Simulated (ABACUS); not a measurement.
Crystal: CaMn2P2.

```xyz
5
Lattice="3.7946 0.0000 0.0000 -1.8973 3.2862 0.0000 0.0000 0.0000 6.7817" Properties=species:S:1:pos:R:3 pbc="T T T"
Mn    1.8973    1.0954    2.5998
Mn    0.0000    2.1908    4.1820
Ca    0.0000    0.0000    0.0000
P     0.0000    2.1908    1.9124
P     1.8973    1.0954    4.8693
```

The cell is a database's computed one.

| Property | Result |
| --- | --- |
| Program | ABACUS 3.10.1 |
| Task | single point |
| Functional | PBE |
| Potentials or basis | PseudoDojo NC SR 0.4.1 PBE standard |
| Cutoff | 1320 eV |
| Density cutoff | 5279 eV |
| Basis | plane waves |
| k mesh | 8 × 8 × 4 |
| Occupations | fermi-dirac, width 0.05 eV |
| Spin | collinear spin, ferromagnetic start |
| Starting moments | [4.0, 4.0, 0.0, 0.0, 0.0] μB |

On this cell: pressure 0.3 GPa; largest force 0.090 eV/Å; net moment 4.13 μB per cell; band gap on the k mesh none (metal or under the smearing width).

The same run follows on a disturbed copy (atoms moved at random, drawn with an rms of 0.05 Å):

```
Mn Ca P
1.0
     3.79455    0.00000    0.00000
    -1.89728    3.28618    0.00000
     0.00000    0.00000    6.78174
Mn Ca P
2 1 2
Direct
  0.67593 0.32617 0.38683
  0.34656 0.68200 0.61435
  0.97106 0.98355 0.00169
  0.34019 0.65688 0.27835
  0.65208 0.31852 0.71692
```

Problem. What changes?

Solution. The energy (extrapolated to zero smearing) moves by +19.6 meV/atom; pressure 0.9 GPa; largest force 1.243 eV/Å; net moment 4.13 μB per cell; band gap on the k mesh none (metal or under the smearing width).

Forces in eV/Å, atoms in the order of the input:
```
Mn  -0.162  0.054 -0.468
Mn  -0.314 -1.201  0.059
Ca   0.416  0.121 -0.139
P   -0.195  0.061  0.197
P    0.256  0.964  0.351
```

Stress tensor (GPa, compression positive):
```
-0.85 -0.22 -0.03
-0.22  2.05  0.42
-0.03  0.42  1.40
```

Caveats: only a ferromagnetic start was run, and an antiferromagnetic order may lie lower in energy.

Of two timed runs behind this (PBE single point; inputs of 5 atoms), the shorter took 96 s of wall time and the longer 6.5 min, on 4 MPI ranks of Intel Xeon 6975P-C (Granite Rapids). Launch command: `OMP_NUM_THREADS=1 mpirun -np 4 abacus > log`. The hosts were shared, so the times are rough.
